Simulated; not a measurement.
**SnS: single points about a listed cell**

A set of self-consistent runs on SnS under random distortions, further strains and shifts, distortions that keep the symmetry, to map its energy surface near the listed cell.

Method: DFT PBEsol, scalar-relativistic, plane waves, PAW.

1 further run of the same task is left out (set aside as unsound or not needed).

## 1. Starting point

Symmetry: Fm-3m, No. 225, cubic system. Conventional cell: a = 5.800 Å, b = 5.800 Å, c = 5.800 Å, α = 90.00°, β = 90.00°, γ = 90.00°. Sn (site symmetry m-3m) has 6 S at 2.90 Å as nearest neighbours. Around S (site symmetry m-3m) lie 6 Sn at 2.90 Å.

Structure file:

```cif
data_structure
_symmetry_space_group_name_H-M 'P 1'
_symmetry_Int_Tables_number 1
_cell_length_a 4.1012
_cell_length_b 4.1012
_cell_length_c 4.1012
_cell_angle_alpha 60.000
_cell_angle_beta 60.000
_cell_angle_gamma 60.000
_cell_volume 48.78
loop_
_atom_site_label
_atom_site_type_symbol
_atom_site_fract_x
_atom_site_fract_y
_atom_site_fract_z
_atom_site_occupancy
Sn1 Sn 0.50000 0.50000 0.50000 1
S1 S 0.00000 0.00000 0.00000 1
```

The structure comes from the Crystallography Open Database.

## 2. A distortion that keeps the symmetry

What differs from the listed cell: strain xx, yy, zz, yz, xz, xy = -2.6, -2.6, -2.6, +0.0, +0.0, +0.0 %.

Contents of input.yaml:

```yaml
crystal:
  lattice:
    - [0.0, 2.82315, 2.82315]
    - [2.82315, 0.0, 2.82315]
    - [2.82315, 2.82315, 0.0]
  atoms:
    - { symbol: Sn, position: [0.5, 0.5, 0.5] }
    - { symbol: S, position: [0.0, 0.0, 0.0] }
basis:
  ecutwfc: 420
kpoints:
  mp_grid: { grid: [8, 8, 8] }
hamiltonian:
  xc: pbesol
scf:
  occupations: { method: gaussian, width: 0.02 }
output:
  forces: true
  stress: true
  eigenvalues: true
```

The run is started by

```sh
> dft run input.yaml --threads 1 --pin off --max-ram 1331MiB --backend cpu --events-out ev --progress --plain --runs-dir out
```

Standard output, shortened:

```text
Warning: RAYON_NUM_THREADS=1 ignored (pool sized by the plan → 1); use --threads N
[...]
Pseudopotentials: kind: paw
Pseudopotential: Sn, paw, valence charge 14, recommended cutoff 420 eV (normal), Sn.paw
Pseudopotential: S, paw, valence charge 6, recommended cutoff 420 eV (normal), S.paw
Functional definition: PBEsol
[...]
Crystal: 2 atoms, lattice volume = 45.002 Å³
Basis set: ecut = 420 eV, 893 PW (Γ), exchange–correlation on 54×54×54 points (8 copies of the dense FFT grid, shifted against one another)
Bands: 14, of which v1, the nominal top of the filled ones, is band 10 counted from 1 (9 counted from 0)
Symmetry: 48 space group operations
Space group: Fm-3m (ITA 225), of the structure as read, at distance tolerance 3.6e-5 Å
k-points: 29 of 512
[...]
SCF iter   1: F=—  HF=-6835.552969 eV  |F-HF|=—  |Δ(HF+E_count)|=         —  Δρ=5.34e-3  dr2=2.22e-2  ethr=1.77e-3  ⟨swp⟩=6.2  Hψ=2428  notcnv=0
[...]
SCF iter   6: F=-6835.544457 eV  HF=-6835.544457 eV  |F-HF|=5.45e-8  |Δ(HF+E_count)|=   1.59e-6  Δρ=1.03e-5  dr2=4.75e-8  ethr=5.00e-10  ⟨swp⟩=4.1  Hψ=1947  notcnv=0
[...]
SCF converged after 6 iterations
Free energy (F): -6835.544457 eV
[...]
E sigma→0 (E₀):  -6835.544457 eV
Fermi energy:    9.941811 eV
[...]
--- Forces (eV/Å), atoms counted from 1 ---
  atom   1  Sn     0.00000000    -0.00000000     0.00000000
  atom   2  S     -0.00000000     0.00000000     0.00000000
[...]
--- Stress (GPa, compression-positive) ---
        3.321122       0.000000      -0.000000
       -0.000000       3.321122      -0.000000
        0.000000      -0.000000       3.321122
  P = ⅓ Tr σ = 3.3211 GPa (33.211 kbar)
--- Band table (eV; the first three rows and the last of 29) ---
  k-point 0: bands = ["-11.8357", "-11.8357", "-11.8357", "-11.8329", "-11.8329", "-4.9310", "5.1668", "6.8514", "6.8514", "6.8514", "14.8717", "14.8717", "14.8717", "15.4279"]
[...]
```

Wall time 3.4 s (1 thread of an x86-64 CPU, shared host); peak memory 0.33 GiB.

## 3. Changing settings: xc_grid 2, dispersion d3bj

input.yaml: that of step 2 with these lines changed.

```diff
@@ -10,2 +10,3 @@
   ecutwfc: 420
+  xc_grid: 2
 kpoints:
@@ -14,2 +15,3 @@
   xc: pbesol
+  dispersion: d3bj
 scf:
@@ -18,3 +20,3 @@
   forces: true
+  eigenvalues: true
   stress: true
-  eigenvalues: true
```

The run is started by

```sh
> dft run input.yaml --threads 1 --pin off --max-ram 1331MiB --backend cpu --events-out ev --progress --plain --runs-dir out
```

Standard output, shortened:

```text
Warning: RAYON_NUM_THREADS=1 ignored (pool sized by the plan → 1); use --threads N
[...]
[... 4 set-up lines as earlier in the session ...]
[...]
Crystal: 2 atoms, lattice volume = 45.002 Å³
Basis set: ecut = 420 eV, 893 PW (Γ), exchange–correlation on 54×54×54 points (8 copies of the dense FFT grid, shifted against one another)
Bands: 14, of which v1, the nominal top of the filled ones, is band 10 counted from 1 (9 counted from 0)
[... 2 set-up lines as earlier in the session ...]
k-points: 29 of 512
[...]
SCF iter   1: F=—  HF=-6836.212274 eV  |F-HF|=—  |Δ(HF+E_count)|=         —  Δρ=5.34e-3  dr2=2.22e-2  ethr=1.77e-3  ⟨swp⟩=6.2  Hψ=2428  notcnv=0
[...]
SCF iter   6: F=-6836.203762 eV  HF=-6836.203762 eV  |F-HF|=5.45e-8  |Δ(HF+E_count)|=   1.59e-6  Δρ=1.03e-5  dr2=4.75e-8  ethr=5.00e-10  ⟨swp⟩=4.1  Hψ=1947  notcnv=0
[...]
SCF converged after 6 iterations
Free energy (F): -6836.203762 eV
[...]
E sigma→0 (E₀):  -6836.203762 eV
Fermi energy:    9.941811 eV
[...]
--- Forces (eV/Å), atoms counted from 1 ---
  atom   1  Sn     0.00000000     0.00000000     0.00000000
  atom   2  S     -0.00000000     0.00000000    -0.00000000
[...]
--- Stress (GPa, compression-positive) ---
        0.909985       0.000000      -0.000000
        0.000000       0.909985      -0.000000
        0.000000      -0.000000       0.909985
  P = ⅓ Tr σ = 0.9100 GPa (9.100 kbar)
--- Band table (eV; the first three rows and the last of 29) ---
  k-point 0: bands = ["-11.8357", "-11.8357", "-11.8357", "-11.8329", "-11.8329", "-4.9310", "5.1668", "6.8514", "6.8514", "6.8514", "14.8717", "14.8717", "14.8717", "15.4279"]
[...]
```

Wall time 3.1 s (1 thread of an x86-64 CPU, shared host); peak memory 0.32 GiB.

| run | ending | energy change | pressure (GPa) | gap (eV) | force (eV/Å) | cycles | time |
| --- | --- | --- | --- | --- | --- | --- | --- |
| step 2 | converged | 0 | 3.3 | 0.76 | 0.00 | 6 | 3.4 s |
| variant | converged | -329.7 meV/atom (offset of the dispersion model) | 0.9 | 0.76 | 0.00 | 6 | 3.1 s |

Changing the dispersion term moves the energy by -329.7 meV/atom, and the pressure goes from 3.3 to 0.9 GPa. The dispersion term adds attraction between atoms and pulls the pressure down.

## 4. A random distortion, cell strained

Against the listed cell: strain xx, yy, zz, yz, xz, xy = -3.4, -2.7, -2.9, +0.1, +0.1, -0.5 %; atoms moved by 0.06 Å root mean square, at most 0.06 Å.

Contents of input.yaml:

```yaml
crystal:
  lattice:
    - [-0.0116, 2.823469, 2.817408]
    - [2.803082, -0.012122, 2.81793]
    - [2.785682, 2.806591, 0.005278]
  atoms:
    - { symbol: Sn, position: [0.4993017241, 0.484087931, 0.5125706897] }
    - { symbol: S, position: [0.0006982759, 0.015912069, -0.0125706897] }
basis:
  ecutwfc: 420
kpoints:
  mp_grid: { grid: [8, 8, 8] }
hamiltonian:
  xc: pbesol
scf:
  occupations: { method: gaussian, width: 0.02 }
output:
  forces: true
  stress: true
  eigenvalues: true
```

The run is started by

```sh
> dft run input.yaml --threads 1 --pin off --max-ram 1331MiB --backend cpu --events-out ev --progress --plain --runs-dir out
```

Standard output, shortened:

```text
Warning: RAYON_NUM_THREADS=1 ignored (pool sized by the plan → 1); use --threads N
[...]
[... 4 set-up lines as earlier in the session ...]
[...]
Crystal: 2 atoms, lattice volume = 44.474 Å³
Basis set: ecut = 420 eV, 883 PW (Γ), exchange–correlation on 54×54×54 points (8 copies of the dense FFT grid, shifted against one another)
Bands: 14, of which v1, the nominal top of the filled ones, is band 10 counted from 1 (9 counted from 0)
Symmetry: 1 space group operations
Space group: P1 (ITA 1), of the structure as read, at distance tolerance 3.5e-5 Å
k-points: 260 of 512 (time reversal used)
[...]
SCF iter   1: F=—  HF=-6835.532526 eV  |F-HF|=—  |Δ(HF+E_count)|=         —  Δρ=5.40e-3  dr2=2.21e-2  ethr=1.77e-3  ⟨swp⟩=6.2  Hψ=22328  notcnv=0
[...]
SCF iter   7: F=-6835.523995 eV  HF=-6835.523995 eV  |F-HF|=3.88e-8  |Δ(HF+E_count)|=   2.02e-7  Δρ=9.34e-6  dr2=3.08e-8  ethr=5.00e-10  ⟨swp⟩=3.6  Hψ=14379  notcnv=0
[...]
SCF converged after 7 iterations
Free energy (F): -6835.523995 eV
[...]
E sigma→0 (E₀):  -6835.523995 eV
Fermi energy:    10.123694 eV
[...]
--- Forces (eV/Å), atoms counted from 1 ---
  atom   1  Sn     0.01987938    -0.07133135     0.10824146
  atom   2  S     -0.01988106     0.07133637    -0.10824789
[...]
--- Stress (GPa, compression-positive) ---
        5.119770       0.164598      -0.016159
        0.164598       3.932024      -0.090232
       -0.016159      -0.090232       4.487225
  P = ⅓ Tr σ = 4.5130 GPa (45.130 kbar)
--- Band table (eV; the first three rows and the last of 260) ---
  k-point 0: bands = ["-11.6528", "-11.6509", "-11.6505", "-11.6498", "-11.6483", "-4.8686", "5.4038", "6.9320", "6.9702", "7.0437", "14.7567", "14.9064", "15.0554", "15.5638"]
[...]
```

It took 35 s on 1 thread of an x86-64 CPU, shared host; peak memory 0.49 GiB.

Sizes of the forces (eV/Å): Sn1 0.13, S2 0.13.

## 5. A distortion of lower symmetry

What differs from the listed cell: strain xx, yy, zz, yz, xz, xy = -2.2, -0.7, -2.2, +0.0, +0.0, +0.0 %.

Contents of input.yaml:

```yaml
crystal:
  lattice:
    - [0.0, 2.879091, 2.835591]
    - [2.835591, 0.0, 2.835591]
    - [2.835591, 2.879091, 0.0]
  atoms:
    - { symbol: Sn, position: [0.5, 0.5, 0.5] }
    - { symbol: S, position: [0.0, 0.0, 0.0] }
basis:
  ecutwfc: 420
kpoints:
  mp_grid: { grid: [8, 8, 8] }
hamiltonian:
  xc: pbesol
scf:
  occupations: { method: gaussian, width: 0.02 }
output:
  forces: true
  stress: true
  eigenvalues: true
```

The run is started by

```sh
> dft run input.yaml --threads 1 --pin off --max-ram 1331MiB --backend cpu --events-out ev --progress --plain --runs-dir out
```

Standard output, shortened:

```text
Warning: RAYON_NUM_THREADS=1 ignored (pool sized by the plan → 1); use --threads N
[...]
[... 4 set-up lines as earlier in the session ...]
[...]
Crystal: 2 atoms, lattice volume = 46.299 Å³
Basis set: ecut = 420 eV, 909 PW (Γ), exchange–correlation on 60×54×60 points (8 copies of the dense FFT grid, shifted against one another)
Bands: 14, of which v1, the nominal top of the filled ones, is band 10 counted from 1 (9 counted from 0)
Symmetry: 16 space group operations
Space group: I4/mmm (ITA 139), of the structure as read, at distance tolerance 3.6e-5 Å
k-points: 59 of 512
[...]
SCF iter   1: F=—  HF=-6835.567858 eV  |F-HF|=—  |Δ(HF+E_count)|=         —  Δρ=5.17e-3  dr2=2.13e-2  ethr=1.77e-3  ⟨swp⟩=6.2  Hψ=5002  notcnv=0
[...]
SCF iter   6: F=-6835.559686 eV  HF=-6835.559686 eV  |F-HF|=1.29e-9  |Δ(HF+E_count)|=   7.34e-8  Δρ=2.56e-6  dr2=1.30e-9  ethr=5.00e-10  ⟨swp⟩=5.7  Hψ=3749  notcnv=0
[...]
SCF converged after 6 iterations
Free energy (F): -6835.559686 eV
[...]
E sigma→0 (E₀):  -6835.559686 eV
Fermi energy:    9.519528 eV
[...]
--- Forces (eV/Å), atoms counted from 1 ---
  atom   1  Sn     0.00000000     0.00000000    -0.00000000
  atom   2  S     -0.00000000     0.00000000     0.00000000
[...]
--- Stress (GPa, compression-positive) ---
        2.116173       0.000000      -0.000000
       -0.000000      -0.158551      -0.000000
       -0.000000      -0.000000       2.116173
  P = ⅓ Tr σ = 1.3579 GPa (13.579 kbar)
--- Band table (eV; the first three rows and the last of 59) ---
  k-point 0: bands = ["-12.2582", "-12.2582", "-12.2565", "-12.2560", "-12.2507", "-5.1270", "4.6307", "6.4772", "6.4772", "6.6166", "14.0643", "14.4407", "14.4407", "14.9735"]
[...]
```

Wall time 5.2 s (1 thread of an x86-64 CPU, shared host); peak memory 0.36 GiB.

## 6. A distortion that keeps the symmetry

What differs from the listed cell: strain xx, yy, zz, yz, xz, xy = -1.6, -1.6, -1.6, +0.0, +0.0, +0.0 %.

input.yaml: that of step 5 with these lines changed.

```diff
@@ -2,5 +2,5 @@
   lattice:
-    - [0.0, 2.879091, 2.835591]
-    - [2.835591, 0.0, 2.835591]
-    - [2.835591, 2.879091, 0.0]
+    - [0.0, 2.85389, 2.85389]
+    - [2.85389, 0.0, 2.85389]
+    - [2.85389, 2.85389, 0.0]
   atoms:
```

The run is started by

```sh
> dft run input.yaml --threads 1 --pin off --max-ram 1331MiB --backend cpu --events-out ev --progress --plain --runs-dir out
```

Standard output, shortened:

```text
Warning: RAYON_NUM_THREADS=1 ignored (pool sized by the plan → 1); use --threads N
[...]
[... 4 set-up lines as earlier in the session ...]
[...]
Crystal: 2 atoms, lattice volume = 46.488 Å³
Basis set: ecut = 420 eV, 893 PW (Γ), exchange–correlation on 54×54×54 points (8 copies of the dense FFT grid, shifted against one another)
Bands: 14, of which v1, the nominal top of the filled ones, is band 10 counted from 1 (9 counted from 0)
[... 2 set-up lines as earlier in the session ...]
k-points: 29 of 512
[...]
SCF iter   1: F=—  HF=-6835.572689 eV  |F-HF|=—  |Δ(HF+E_count)|=         —  Δρ=5.18e-3  dr2=2.15e-2  ethr=1.77e-3  ⟨swp⟩=6.2  Hψ=2435  notcnv=0
[...]
SCF iter   6: F=-6835.564455 eV  HF=-6835.564455 eV  |F-HF|=1.01e-9  |Δ(HF+E_count)|=   6.69e-8  Δρ=2.36e-6  dr2=1.23e-9  ethr=5.00e-10  ⟨swp⟩=5.5  Hψ=1807  notcnv=0
[...]
SCF converged after 6 iterations
Free energy (F): -6835.564455 eV
[...]
E sigma→0 (E₀):  -6835.564455 eV
Fermi energy:    9.464921 eV
[...]
--- Forces (eV/Å), atoms counted from 1 ---
  atom   1  Sn     0.00000000    -0.00000000    -0.00000000
  atom   2  S     -0.00000000     0.00000000     0.00000000
[...]
--- Stress (GPa, compression-positive) ---
        1.049873       0.000000      -0.000000
       -0.000000       1.049873       0.000000
       -0.000000       0.000000       1.049873
  P = ⅓ Tr σ = 1.0499 GPa (10.499 kbar)
--- Band table (eV; the first three rows and the last of 29) ---
  k-point 0: bands = ["-12.3176", "-12.3176", "-12.3176", "-12.3134", "-12.3134", "-5.1534", "4.5530", "6.4787", "6.4787", "6.4787", "14.2335", "14.2335", "14.2335", "14.9998"]
[...]
```

It took 3.4 s on 1 thread of an x86-64 CPU, shared host; peak memory 0.32 GiB.

## 7. Changed: mp_grid.shift [0.5, 0.5, 0.5], preconditioner none, accuracy medium

input.yaml: that of step 6 with these lines changed.

```diff
@@ -11,3 +11,3 @@
 kpoints:
-  mp_grid: { grid: [8, 8, 8] }
+  mp_grid: { grid: [8, 8, 8], shift: [0.5, 0.5, 0.5] }
 hamiltonian:
@@ -16,5 +16,7 @@
   occupations: { method: gaussian, width: 0.02 }
+  mixing: { preconditioner: none }
 output:
   forces: true
+  eigenvalues: true
   stress: true
-  eigenvalues: true
+accuracy: medium
```

The run is started by

```sh
> dft run input.yaml --threads 1 --pin off --max-ram 1331MiB --backend cpu --events-out ev --progress --plain --runs-dir out
```

Standard output, shortened:

```text
Warning: crystal.symmetry: narrowed to the stabiliser of the k-point mesh — unitary ops 48 → 12; excluded 36 operations that carry a point of the 8×8×8 mesh (shift [0.5, 0.5, 0.5]) off the mesh (the run samples exactly the mesh kpoints.mp_grid names, as under crystal.symmetry.detect: [...]
Warning: RAYON_NUM_THREADS=1 ignored (pool sized by the plan → 1); use --threads N
[...]
[... 4 set-up lines as earlier in the session ...]
[...]
Crystal: 2 atoms, lattice volume = 46.488 Å³
Basis set: ecut = 420 eV, 893 PW (Γ), exchange–correlation on 54×54×54 points (8 copies of the dense FFT grid, shifted against one another)
Bands: 14, of which v1, the nominal top of the filled ones, is band 10 counted from 1 (9 counted from 0)
Symmetry: 12 space group operations
k-points: 60 of 512
[...]
SCF iter   1: F=—  HF=-6835.561870 eV  |F-HF|=—  |Δ(HF+E_count)|=         —  Δρ=4.87e-3  dr2=1.87e-2  ethr=1.77e-3  ⟨swp⟩=6.2  Hψ=5068  notcnv=0
[...]
SCF iter   7: F=-6835.554413 eV  HF=-6835.554413 eV  |F-HF|=2.53e-10  |Δ(HF+E_count)|=   7.41e-8  Δρ=8.88e-7  dr2=2.74e-10  ethr=5.00e-10  ⟨swp⟩=5.5  Hψ=3546  notcnv=0
[...]
SCF converged after 7 iterations
Free energy (F): -6835.554413 eV
[...]
E sigma→0 (E₀):  -6835.554413 eV
Fermi energy:    9.398387 eV
[...]
--- Forces (eV/Å), atoms counted from 1 ---
  atom   1  Sn     0.00000000     0.00000000     0.00000000
  atom   2  S     -0.00000000    -0.00000000     0.00000000
[...]
--- Stress (GPa, compression-positive) ---
        1.181796      -0.051038      -0.051038
       -0.051038       1.181796      -0.051038
       -0.051038      -0.051038       1.181796
  P = ⅓ Tr σ = 1.1818 GPa (11.818 kbar)
--- Band table (eV; the first three rows and the last of 60) ---
  k-point 0: bands = ["-12.3199", "-12.3199", "-12.3187", "-12.3153", "-12.3153", "-5.1124", "4.2809", "6.4901", "6.4901", "6.7232", "13.7835", "13.8956", "13.8956", "15.1438"]
[...]
```

It took 5.2 s on 1 thread of an x86-64 CPU, shared host; peak memory 0.35 GiB.

| run | ending | energy change | pressure (GPa) | gap (eV) | force (eV/Å) | cycles | time |
| --- | --- | --- | --- | --- | --- | --- | --- |
| step 6 | converged | 0 | 1.0 | 0.72 | 0.00 | 6 | 3.4 s |
| variant | converged | +5.0 meV/atom | 1.2 | 0.35 | 0.00 | 7 | 5.2 s |

Changing the k-point mesh, mixing and accuracy level moves the energy by +5.0 meV/atom, and the gap on the mesh goes from 0.72 to 0.35 eV. A gap read on a mesh depends on which points the mesh holds, and a coarse mesh shifts the density too. Cost: 7 SCF cycles against 6, 5.2 s against 3.4 s.

## 8. Results

```
step                                  case  energy (meV/atom)  pressure (GPa)  largest force (eV/Å)  gap on the mesh (eV)
   2  a distortion that keeps the symmetry               +0.0             3.3                  0.00                  0.76
   4    a random distortion, cell strained              +10.2             4.5                  0.13                  0.67
   5        a distortion of lower symmetry               -7.6             1.4                  0.00                  0.72
   6  a distortion that keeps the symmetry              -10.0             1.0                  0.00                  0.72
```

Energies are counted from step 2, with the smearing taken to zero. 

What this shows: Among the distorted cells of the listed formula and level the largest force, 0.13 eV/Å, comes in step 4, shared by 2 atoms. The pressure is 4.5 GPa in the smallest cell and 1.0 GPa in the largest; between them shape and moved atoms count too. Among the distorted cells of the listed formula and level the gap runs from 0.67 eV to 0.76 eV.

The gaps are Kohn-Sham values of a semilocal functional, not quasiparticle or optical gaps. Such gaps usually fall short of the measured ones.
